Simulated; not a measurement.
Mo: levels along high-symmetry lines

```yaml
crystal:
  lattice:
    - [-1.58381, 1.58381, 1.58381]
    - [1.58381, -1.58381, 1.58381]
    - [1.58381, 1.58381, -1.58381]
  atoms:
    - { symbol: Mo, position: [0.00000, 0.00000, 0.00000] }
```

The cell is the one relaxed in the Materials Project (mp-129), not relaxed further here; entries there can be hypothetical.

All numbers below come from an electronic-structure code, DFT, r2SCAN, all-electron LAPW, scalar-relativistic.

Numerical set-up: a Γ-centred 15×15×15 k mesh, Fermi–Dirac smearing of 0.05 eV, basis error target 1 meV/atom, no spin polarisation.

Points in fractions of the reciprocal vectors of this cell: Γ (0, 0, 0), H (0.5, -0.5, 0.5), N (0, 0, 0.5), P (0.25, 0.25, 0.25). The path joins them by straight lines in the order Γ–H–N–Γ–P–H–P–N; legs that retrace an earlier one aren't tabulated. Energies are in eV from the Fermi level.

Task: Metal or insulator at this level of theory?

Result: No gap opens: metallic or semimetallic.

Task: Tabulate bands 13 to 17, counted from the lowest band of the run, along the path.

Result: 
| k (1/Å) | point | band 13 | band 14 | band 15 | band 16 | band 17 |
| --- | --- | --- | --- | --- | --- | --- |
| 0.00 | Γ | -7.55 | -1.35 | -1.35 | -1.35 | 1.92 |
| 0.50 |  | -6.23 | -1.36 | -1.36 | -0.74 | 0.29 |
| 0.99 |  | -3.89 | -2.57 | -0.62 | -0.62 | 0.93 |
| 1.49 |  | -4.70 | -4.42 | 1.66 | 1.66 | 3.01 |
| 1.98 | H | -5.46 | -5.46 | 4.08 | 4.08 | 4.08 |
| 2.33 |  | -5.05 | -4.91 | 2.07 | 2.41 | 4.18 |
| 2.68 |  | -4.39 | -3.33 | -0.77 | 0.38 | 4.44 |
| 3.04 |  | -4.92 | -2.75 | -0.94 | 0.89 | 4.72 |
| 3.39 | N | -5.44 | -3.45 | 1.54 | 1.89 | 2.57 |
| 3.74 |  | -5.23 | -3.20 | -0.05 | 1.80 | 2.38 |
| 4.09 |  | -5.49 | -2.52 | -1.58 | 1.11 | 1.33 |
| 4.44 |  | -6.87 | -1.72 | -1.44 | -0.70 | 1.47 |
| 4.79 | Γ | -7.55 | -1.35 | -1.35 | -1.35 | 1.92 |
| 5.22 |  | -6.56 | -1.81 | -1.81 | -0.16 | 1.68 |
| 5.65 |  | -4.37 | -2.82 | -2.82 | 1.92 | 1.92 |
| 6.08 |  | -3.20 | -3.20 | -2.48 | 2.46 | 2.46 |
| 6.51 | P | -2.73 | -2.73 | -2.73 | 2.70 | 2.70 |
| 6.94 |  | -3.91 | -2.27 | -2.27 | 2.44 | 2.44 |
| 7.37 |  | -3.14 | -3.14 | -2.91 | 2.38 | 2.38 |
| 7.79 |  | -4.75 | -4.75 | 0.73 | 3.32 | 3.32 |
| 8.22 | H | -5.46 | -5.46 | 4.08 | 4.08 | 4.08 |
| 9.94 | P | -2.73 | -2.73 | -2.73 | 2.70 | 2.70 |
| 10.19 |  | -3.24 | -3.20 | -1.87 | 2.56 | 2.68 |
| 10.44 |  | -4.22 | -3.44 | -0.68 | 2.25 | 2.64 |
| 10.69 |  | -5.10 | -3.47 | 0.69 | 1.99 | 2.59 |
| 10.93 | N | -5.44 | -3.45 | 1.54 | 1.89 | 2.57 |

Timing: the run behind this took 9.7 s on one thread (processor not recorded). The program was a development build.
